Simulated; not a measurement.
LaIn3:

```
La In
1.0
     4.77405    0.00000    0.00000
     0.00000    4.77405    0.00000
     0.00000    0.00000    4.77405
La In
1 3
Cartesian
  0.0000 0.0000 0.0000
  2.3870 2.3870 0.0000
  0.0000 2.3870 2.3870
  2.3870 0.0000 2.3870
```

The cell comes from a database or a generator and needn't be the stable form of this composition.

- Program: an electronic-structure code
- Task: single point
- Functional: PBEsol
- Potentials or basis: built-in PAW
- Cutoff: 420 eV (not typed: the program's choice for these potentials)
- k mesh: 6 × 6 × 6
- Occupations: fermi-dirac, width 0.05 eV
- Spin: no spin polarisation

On this cell: pressure -2.2 GPa; largest force zero by symmetry; band gap on the k mesh none (metal or under the smearing width).

The same run follows on a disturbed copy (atoms moved at random, drawn with an rms of 0.05 Å):

```xyz
4
Lattice="4.7741 0.0000 0.0000 0.0000 4.7741 0.0000 0.0000 0.0000 4.7741" Properties=species:S:1:pos:R:3 pbc="T T T"
La   -0.0255    0.1111    0.0452
In    2.3931    2.3811   -0.0052
In    0.0266    2.3874    2.3868
In    2.3809    0.0145    2.3857
```

Problem. What changes?

Solution. The energy (extrapolated to zero smearing) moves by +11.1 meV/atom; pressure -2.0 GPa; largest force 0.693 eV/Å; band gap on the k mesh none (metal or under the smearing width).

Forces on the atoms (eV/Å):
```
La   0.143 -0.628 -0.256
In  -0.069  0.336  0.007
In  -0.044  0.318  0.125
In  -0.030 -0.026  0.123
```

Stress tensor (GPa, compression positive):
```
-2.01 -0.06 -0.01
-0.06 -2.01  0.07
-0.01  0.07 -2.04
```

Caveats: the PAW data sets come from PBE, with cores solved anew for the run's functional, which leaves a small shift of forces and pressure.

Timing: of two timed runs behind this (PBEsol single point; inputs of 4 atoms), the shorter took 1.9 s of wall time and the longer 15 s, on 2 threads of Arm Neoverse V2. Launch command: `dft run input.yaml --threads 2 --pin off --max-ram 5632MiB --backend cpu --events-out ev --progress --plain --runs-dir out`. The hosts were shared, so the times are rough. The program was a development build.
